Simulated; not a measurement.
## TiPd: how the free axis answers a strain

TiPd, P4/mmm, a = 2.792 Å, c = 3.834 Å. The structure is a Materials Project entry; whether it is the stable form wasn't checked. The program: PBEsol, PAW, 420 eV, Γ-centred 16×16×12 mesh on 2 atoms, Gaussian smearing 0.10 eV; no spin polarisation. Series: uniaxial strain along c, with a, b and atoms relaxed; x is the strain in per cent. y is the change of a in per cent of 2.792 Å.

| x (%) | y (%) |
| --- | --- |
| -6.0 | ? |
| -4.0 | 1.78 |
| -2.0 | 0.84 |
| 0.0 | 0.00 |
| 2.0 | -0.73 |
| 4.0 | -1.37 |
| 6.0 | -1.96 |

Fit y = c1 x + c2 x² to the other rows, say what c1 measures, and predict the missing y.

Least squares on the rows shown. y = −0.3957 x + 0.01191 x². So −c1 = 0.396 is Poisson's ratio for this pair of axes. At x = -6.0 the fit asked for gives 2.80 %. The run gave 2.86 %, so the fit is 0.06 % too low, 1.2 % of the span of the series, against an rms of 0.01 % on the fitted rows. The row lies outside the fitted range. With a term in x³ added, a fit to the same known rows predicts 2.87 %, so most of the miss is curvature that the known rows already hold.

Wall-clock times with 2 atoms in the input, where recorded: PBEsol single point, 7.7 s; PBEsol cell relaxation (6 runs), 31 to 39 s each. They ran on one thread (processor not recorded). This isn't a like-for-like benchmark. The program was a development build.
